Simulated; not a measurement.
# AgPd: strain energy, fitted

AgPd, R-3m, a = 2.850 Å, c = 14.007 Å. The structure is a Materials Project entry; whether it is the stable form wasn't checked. The program: PBE, PAW, 420 eV, Γ-centred 15×15×4 mesh on 6 atoms, Gaussian smearing 0.10 eV; no spin polarisation. Series: strain along c alone, the other axes held, atoms fixed by symmetry; x is the strain in per cent. y is the free energy over the unstrained cell, V0 = 16.419 Å³/atom.

```
x (%) y (meV/atom)
 -3.0             ?
 -2.0          4.68
 -1.0          1.12
  0.0          0.00
  1.0          1.09
  2.0          4.19
  3.0          9.12
```

**Question.** Fit y = c2 x² + c3 x³ to the other rows, turn c2 into a modulus, and predict the missing energy.

**Answer.** Least squares on the rows shown. y = 1.107 x² − 0.03123 x³. In eV per unit strain² c2 is 11.07; this is C33 with relaxed ions (E = ½ C33 V0 ε²): 2 × 11.07 × 160.2 / (16.419) = 216 GPa. At x = -3.0 the fit asked for gives 10.81 meV/atom. The run gave 10.90 meV/atom, so the fit is 0.09 meV/atom too low, a small miss on the scale of the series.

Time and hardware: 7 of the runs behind this (PBE single point; inputs of 6 atoms) needed 30 to 32 s of wall time each (median 31 s), on one thread (processor not recorded). The program was a development build.
